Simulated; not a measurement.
# Co (Cobalt): a relaxation

Aim: for Co (Cobalt), find the bulk's equilibrium cell.

Program: an electronic-structure code. Level of theory: DFT PBE+D3(BJ), scalar-relativistic, plane waves, PAW. These are calculated values, not measurements.

1 further run of the same task is left out (set aside as unsound or not needed).

**Measured values to compare with.**

From a printed reference work, data compilation, for a bulk crystal of Co at 293.15 K: lattice constant a 2.5071 Å.

The runs below are set against these values where they give the same quantity.

### Step 1. The system as given

Symmetry: P6_3/mmc, No. 194, hexagonal system. The conventional cell has a = 2.507 Å, b = 2.507 Å, c = 4.070 Å, α = 90.00°, β = 90.00°, γ = 120.00°. Around Co (site symmetry -6m2) lie 12 Co at 2.50 to 2.51 Å.

Coordinates:

```xyz
2
Lattice="2.5074 0.0000 0.0000 -1.2537 2.1715 0.0000 0.0000 0.0000 4.0699" Properties=species:S:1:pos:R:3 pbc="T T T"
Co    0.0000    1.4476    1.0175
Co    1.2537    0.7238    3.0524
```

Source of the structure: the Crystallography Open Database.

### Step 2. A first look at the start

Contents of input.yaml:

```yaml
crystal:
  lattice:
    - [2.5074, 0.0, 0.0]
    - [-1.2537, 2.1714720974, 0.0]
    - [0.0, 0.0, 4.0699]
  atoms:
    - { symbol: Co, position: [0.3333333333, 0.6666666667, 0.25], spin: 3.0 }
    - { symbol: Co, position: [0.6666666667, 0.3333333333, 0.75], spin: 3.0 }
basis:
  ecutwfc: 420
kpoints:
  mp_grid: { grid: [9, 9, 4] }
hamiltonian:
  xc: pbe
  dispersion: d3bj
scf:
  occupations: { method: gaussian, width: 0.1 }
  lower_state_search: "off"
output:
  forces: true
  stress: true
  eigenvalues: true
  populations: true
magnetization:
  spin_polarized: true
```

On the command line:

```bash
$ dft run input.yaml --threads 4 --pin off --max-ram 10240MiB --backend cpu --events-out ev --progress --plain --runs-dir out
```

The program printed:

```text
Warning: RAYON_NUM_THREADS=4 ignored (pool sized by the plan → 4); use --threads N
Engine: dft, aarch64-unknown-linux-gnu
Pseudopotentials: kind: paw
Pseudopotential: Co, paw, valence charge 17, recommended cutoff 420 eV (normal), Co.paw
Functional definition: PBE
  parameter kappa = 0.804
  parameter beta = 0.06672455060314922
  exchange = pbe_x(kappa = kappa, mu = beta*pi^2/3)
  correlation = pbe_c(beta = beta)
Crystal: 2 atoms, lattice volume = 22.160 Å³
Basis set: ecut = 420 eV, 415 PW (Γ), exchange–correlation on 36×36×60 points (8 copies of the dense FFT grid, shifted against one another)
Bands: 24, of which v1, the nominal top of the filled ones, is band 17 counted from 1 (16 counted from 0)
Symmetry: 24 space group operations
Space group: P63/mmc (ITA 194), of the structure as read, at distance tolerance 2.8e-5 Å
Magnetic group: BNS 194.263 (UNI 1493), of the structure as read, at distance tolerance 2.8e-5 Å
k-points: 36 of 324
Non-local potential: Co, projectors of the file, l = 0: 3, l = 1: 2, l = 2: 3, l = 3: 1
PAW form: soft (Blöchl's): semilocal exchange-correlation on the pseudo side does not see the compensation charge
PAW one-centre angular grid: Co, 590 points (default); XC on 64 Gauss nodes
Initial density: superposition of atomic densities (chi_scale 0.1, normalization cell)
Starting moments: Σ|m| = 6 μB on 2 of 2 sites
Initial wavefunctions: pseudopotential atomic-orbital guess
Functional: x = pbe(κ = 0.804, μ = 0.2195149727645171), c = pbe(β = 0.06672455060314922)
iter 1 solved again at ethr=8.43e-4 eV; its pass at ethr=3.10e-3 eV (dr2=2.87e-1 eV) is discarded
SCF iter   1: F=—  HF=-10252.643768 eV  |F-HF|=—  |Δ(HF+E_count)|=         —  Δρ=1.27e-1 (↑1.27e-1 ↓8.57e-2)  dr2=2.87e-1  dr2_m=2.27e0  M=3.740 μB ∫|m|=3.974 μB  β_m=0.30  ethr=8.43e-4  ⟨swp⟩=1.0  Hψ=8633  notcnv=0
Mixer restart at iter 1: flushing history
preconditioner: auto → none  [metal: Δε(μ)=0.029 eV  Ē_g=10.867 eV  σ=0.100 eV  W_gap=0.16  n_scr=8 (ndim 8)  ℏωp=33.5 eV  f_vac=0.000  D(μ)=2.31/eV (n_scr^D=34)  sad-step TF]
spin-set hold released at iteration 1 (the charge has settled, or the pull on large starting moments outlasts its swing): the magnetisation degrees of freedom join the quasi-Newton model from the next iteration; the mixer history was flushed
SCF iter   2: F=—  HF=-10252.833578 eV  |F-HF|=—  |Δ(HF+E_count)|=   1.90e-1  Δρ=8.49e-2 (↑8.49e-2 ↓7.08e-2)  dr2=4.45e-2  dr2_m=1.23e0  M=3.678 μB ∫|m|=3.922 μB  β_m=0.65  ethr=8.43e-4  ⟨swp⟩=2.0  Hψ=2205  notcnv=0
SCF iter   3: F=—  HF=-10253.315936 eV  |F-HF|=—  |Δ(HF+E_count)|=   4.82e-1  Δρ=6.24e-2 (↑6.24e-2 ↓3.10e-2)  dr2=1.03e0  dr2_m=5.82e-2  M=3.375 μB ∫|m|=3.722 μB  β_m=0.47  ethr=1.31e-4  ⟨swp⟩=2.3  Hψ=3633  notcnv=0  defer=12
SCF iter   4: F=—  HF=-10253.093469 eV  |F-HF|=—  |Δ(HF+E_count)|=   2.22e-1  Δρ=1.82e-2 (↑7.57e-3 ↓1.82e-2)  dr2=1.63e-2  dr2_m=3.08e-2  M=3.249 μB ∫|m|=3.601 μB  β_m=0.73  ethr=1.31e-4  ⟨swp⟩=2.2  Hψ=3757  notcnv=0  defer=128
SCF iter   5: F=—  HF=-10253.102544 eV  |F-HF|=—  |Δ(HF+E_count)|=   9.07e-3  Δρ=9.47e-3 (↑2.48e-3 ↓9.47e-3)  dr2=1.60e-2  dr2_m=2.62e-3  M=3.193 μB ∫|m|=3.540 μB  β_m=0.87  ethr=4.81e-5  ⟨swp⟩=2.2  Hψ=2563  notcnv=0  defer=128
SCF iter   6: F=—  HF=-10253.101338 eV  |F-HF|=—  |Δ(HF+E_count)|=   1.21e-3  Δρ=1.63e-3 (↑7.63e-4 ↓1.63e-3)  dr2=4.07e-4  dr2_m=5.62e-5  M=3.191 μB ∫|m|=3.523 μB  β_m=0.77  ethr=4.72e-5  ⟨swp⟩=1.7  Hψ=2046  notcnv=0  defer=128
SCF iter   7: F=—  HF=-10253.101234 eV  |F-HF|=—  |Δ(HF+E_count)|=   1.03e-4  Δρ=4.94e-4 (↑4.94e-4 ↓2.10e-4)  dr2=4.32e-5  dr2_m=8.26e-6  M=3.191 μB ∫|m|=3.520 μB  β_m=0.89  ethr=1.20e-6  ⟨swp⟩=2.2  Hψ=2806  notcnv=0  defer=128
SCF iter   8: F=—  HF=-10253.101242 eV  |F-HF|=—  |Δ(HF+E_count)|=   7.93e-6  Δρ=1.24e-4 (↑1.24e-4 ↓5.10e-5)  dr2=2.42e-6  dr2_m=7.37e-7  M=3.191 μB ∫|m|=3.518 μB  β_m=0.92  ethr=1.27e-7  ⟨swp⟩=1.5  Hψ=1839  notcnv=0  defer=128
SCF iter   9: F=—  HF=-10253.101243 eV  |F-HF|=—  |Δ(HF+E_count)|=   7.80e-7  Δρ=2.16e-5 (↑1.70e-5 ↓2.16e-5)  dr2=1.24e-7  dr2_m=1.08e-8  M=3.191 μB ∫|m|=3.517 μB  β_m=0.96  ethr=7.13e-9  ⟨swp⟩=2.3  Hψ=2865  notcnv=0  defer=128
SCF iter  10: F=-10253.101243 eV  HF=-10253.101243 eV  |F-HF|=9.50e-10  |Δ(HF+E_count)|=   5.37e-9  Δρ=3.69e-6 (↑1.21e-6 ↓3.69e-6)  dr2=1.84e-9  dr2_m=6.56e-10  M=3.191 μB ∫|m|=3.517 μB  ethr=2.94e-10  ⟨swp⟩=7.2  Hψ=5840  notcnv=0
SCF 1 converged in 10 iterations: F = -10253.101243 eV  dr2 = 1.84e-9
SCF converged after 10 iterations
Magnetization: 3.1914 μB (18.5957 up, 15.4043 down)
Absolute magnetization: 3.5182 μB (∫|ρ↑−ρ↓|, with the PAW one-centre terms)
Spin contamination: 0.0558 ħ² per cell (⟨S²⟩ above its minimum at these occupations)
Per-site moments (μB) at R_I (Å): [(1.670408332100525, 1.0301526960579444), (1.6704083321005252, 1.0301526960579444)]
Free energy (F): -10253.101243 eV
Harris-Foulkes:  -10253.101243 eV  (|F-HF|=9.50e-10)
Internal energy: -10253.091095 eV  (E = F + TS)
E sigma→0 (E₀):  -10253.096169 eV
Entropy (-TS):   -0.010148 eV (-5.074 meV/atom)
Fermi energy:    18.235433 eV
--- Per-component energies (eV) ---
  E_band       = -502.459536
  E_kinetic    = 906.109970
  E_local      = -5725.152634  (includes V_loc(G=0)·N_el)
  E_nonlocal   = 908.438909
  E_hartree    = 2397.411090
  E_xc         = -317.545200
  E_vxc        = -409.738276  (∫ρ·V_xc dr)
  E_paw        = -3030.262929  (= ΣΔE_a)
  E_vpaw       = -976.935772  (= ΣTr[D̂ρ^β])
  E_aug_tail   = 0.000160  (compensation charges beyond the density's cutoff)
  E_ewald      = -5391.274405
  E_disp       = -0.816056  (pairwise vdW)
  E_smearing   = -0.010148  (= −TS)
  E_closure    = -0.000000  (closes the sum)
  Σ components = -10253.101243   (vs F -10253.101243, Δ=0.00e0)
--- Forces (eV/Å), atoms counted from 1 ---
  atom   1  Co     0.00000000     0.00000000     0.00000000
  atom   2  Co     0.00000000     0.00000000     0.00000000
  max |Σ_I F_I| component: 4.63e-18 eV/Å
--- Stress (GPa, compression-positive) ---
      -11.135155       0.000000       0.000000
        0.000000     -11.135155       0.000000
        0.000000       0.000000      -9.917002
  P = ⅓ Tr σ = -10.7291 GPa (-107.291 kbar)
--- Band table (eV; the first three rows and the last of 72) ---
  k-point 0 ↑: bands = ["-77.8024", "-77.7511", "-41.1968", "-40.9237", "-40.9237", "-40.8935", "-40.8798", "-40.8798", "9.3271", "13.1512", "15.6366", "15.6832", "15.6832", "15.9847", "15.9847", "16.3236", "16.3236", "17.3887", "17.3887", "18.0181", "24.3029", "39.8688", "42.1082", "42.1082"]
  k-point 1 ↑: bands = ["-77.7950", "-77.7586", "-41.1529", "-40.9385", "-40.9173", "-40.9173", "-40.8863", "-40.8863", "9.9353", "12.9224", "15.4937", "15.5839", "15.5839", "15.8399", "15.8399", "16.3349", "16.6294", "16.6294", "17.3416", "17.3416", "27.2997", "38.6873", "40.1658", "41.8565"]
  k-point 2 ↑: bands = ["-77.7769", "-77.7769", "-41.0463", "-41.0463", "-40.9018", "-40.9018", "-40.9018", "-40.9018", "11.5380", "11.5380", "15.3338", "15.3338", "15.6181", "15.6181", "15.6181", "15.6181", "17.0865", "17.0865", "17.0865", "17.0865", "32.7836", "32.7836", "40.5549", "40.5549"]
  k-point 35 ↓: bands = ["-75.6985", "-75.6985", "-39.1438", "-39.1438", "-39.0845", "-39.0845", "-38.9342", "-38.9342", "15.6914", "15.6914", "15.7726", "15.7726", "16.4999", "16.4999", "18.0600", "18.0600", "19.3087", "19.3087", "24.3992", "24.3992", "26.0648", "26.0648", "28.1569", "28.1569"]
--- Löwdin populations: 2 sites ---
  site symbol       q [e]    m [muB]
     0     Co     16.7812     1.6590
     1     Co     16.7812     1.6590
  spilling = 0.012872 (of n_electrons = 34.000000)
```

Run time: 1.9 s. Hardware: 4 threads of Arm Neoverse N1, shared host; peak memory 0.29 GiB.

Per atom:

```tsv
atom	moment in the atom's sphere (μB)	Löwdin electrons
Co1	1.67	16.78
Co2	1.67	16.78
```

The Löwdin counts miss 0.44 of the 34 electrons, which the atomic orbitals do not span, so they are no charges.

Read-out: pressure -10.7 GPa, largest force 0.00 eV/Å, gap on this mesh none (metal). With stress or forces this large, a rough relaxation on a coarse mesh goes ahead of the careful one.

[end of part 1 of 3]
